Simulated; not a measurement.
CH2O on the (111) surface of ZnSe, space group F-43m (No. 216) (top face towards +c; held atoms: 1, 2, 3, 4, 5, 6, 7, 8), one molecule per 55.4 Å². Starting structure (upright, lowest atom H over a bridge Se-Zn site; the molecule's atoms stand last):

```yaml
crystal:
  lattice:
    - [7.99728, 0.00000, 0.00000]
    - [-3.99864, 6.92585, 0.00000]
    - [0.00000, 0.00000, 23.84280]
  atoms:
    - { symbol: Se, position: [0.50000, 0.00000, 0.33553] }
    - { symbol: Se, position: [0.50000, 0.50000, 0.33553] }
    - { symbol: Se, position: [0.00000, 0.00000, 0.33553] }
    - { symbol: Se, position: [0.00000, 0.50000, 0.33553] }
    - { symbol: Zn, position: [0.16667, 0.83333, 0.36976] }
    - { symbol: Zn, position: [0.16667, 0.33333, 0.36976] }
    - { symbol: Zn, position: [0.66667, 0.83333, 0.36976] }
    - { symbol: Zn, position: [0.66667, 0.33333, 0.36976] }
    - { symbol: Se, position: [0.66667, 0.83333, 0.48368] }
    - { symbol: Se, position: [0.66667, 0.33333, 0.48368] }
    - { symbol: Se, position: [0.16667, 0.83333, 0.48368] }
    - { symbol: Se, position: [0.16667, 0.33333, 0.48368] }
    - { symbol: Zn, position: [0.33333, 0.66667, 0.45268] }
    - { symbol: Zn, position: [0.33333, 0.16667, 0.45268] }
    - { symbol: Zn, position: [0.83333, 0.66667, 0.45268] }
    - { symbol: Zn, position: [0.83333, 0.16667, 0.45268] }
    - { symbol: C, position: [0.62701, 0.77238, 0.59450] }
    - { symbol: O, position: [0.62701, 0.77238, 0.64565] }
    - { symbol: H, position: [0.75402, 0.79475, 0.57176] }
    - { symbol: H, position: [0.50000, 0.75000, 0.57176] }
```

These are results of an electronic-structure code, DFT PBE+D3(BJ), scalar-relativistic, plane waves, PAW, not measurements. Cutoff 420 eV; k points 2×2×1 on the computed 20-atom cell (Γ-centred); Gaussian smearing, width 0.05 eV; no spin polarisation. A dipole correction removes the field between periodic images along c.

E_ads is per molecule, from the clean relaxed slab and the free relaxed molecule; negative means bound; no zero-point or thermal terms, forces under 0.04 eV/Å, and the free molecule is spin-polarised where open-shell. Heights count from the highest slab atom.

**Question.** How strongly does it adsorb?

**Answer.** -0.29 eV.

**Question.** Does the molecule survive, and how close does it come to the surface?

**Answer.** It stays whole. Its lowest atom lies 2.27 Å over the highest slab atom; shortest contacts H–Se 3.07 Å.

**Question.** How does the dipole along +c change?

**Answer.** The dipole changes by -0.517 e·Å a cell.

Each end is the local minimum that its start leads to.

Wall times, where recorded: PBE+D3(BJ) single point (3 runs, 4 to 20 atoms), 1.4 to 9.2 s each; PBE+D3(BJ) cell relaxation (2 atoms), 17 s; PBE+D3(BJ) relaxation (4 runs, 4 to 20 atoms), 18 s to 11 min each. They ran on 4 threads of various Intel Xeon processors. Launch command of the longest: `dft run input.yaml --threads 4 --pin off --max-ram 10240MiB --backend cpu --events-out ev --progress --plain --runs-dir out`. The times give a sense of scale, and aren't a controlled comparison. The hosts were shared, so the times are rough. The program was a development build.
